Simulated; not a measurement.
Density of states of BaCd (Pm-3m, a = 4.264 Å, b = 4.264 Å, c = 4.264 Å, α = 90.00°, β = 90.00°, γ = 90.00°), in states per eV and primitive cell, averaged over bins of 0.5 eV. The calculation used an electronic-structure code, DFT PBE, scalar-relativistic, plane waves, PAW.

Cutoff 420 eV; k points 10×10×10 on the computed 2-atom cell (Γ-centred); Gaussian smearing, width 0.10 eV; no spin polarisation.

The cell is relaxed at this level. The states (both spins) are summed by tetrahedra on a 15×15×15 mesh at the self-consistent density. Energies are bin centres; the table starts no lower than −8 eV and ends at 6 eV, or lower where the solved bands end.

It is a metal at this level.

```csv
E − E_F (eV),total,Ba 6s,Cd 5s,Ba 5p,Cd 4d
-4.80,0.14,0.07,0.06,0.00,0.00
-4.30,0.35,0.16,0.17,0.01,0.00
-3.80,0.65,0.22,0.39,0.02,0.00
-3.30,2.13,0.20,1.79,0.05,0.01
-2.80,0.59,0.02,0.51,0.00,0.00
-2.30,0.12,0.00,0.10,0.00,0.00
-1.80,0.07,0.04,0.02,0.00,0.00
-1.30,0.33,0.26,0.03,0.00,0.00
-0.80,1.10,0.51,0.08,0.01,0.00
-0.30,2.30,0.83,0.13,0.01,0.00
0.20,1.41,0.16,0.08,0.00,0.00
0.70,2.38,0.02,0.03,0.00,0.00
1.20,0.96,0.07,0.03,0.00,0.00
1.70,3.35,0.26,0.08,0.00,0.00
```

The columns after the total are the Löwdin projections on the occupied valence shells of the potentials. The rest of the total lies in shells that are empty in the free atom, which aren't projected, and between the atoms.

Spin-orbit coupling is left out, which matters for the bands of heavy elements.

Whether BaCd exists in this form wasn't checked.

Timing: 3 timed runs behind this took 3.5 to 19 s of wall time each, on one thread (processor not recorded). Among them: PBE single point, 19 s. The program was a development build.
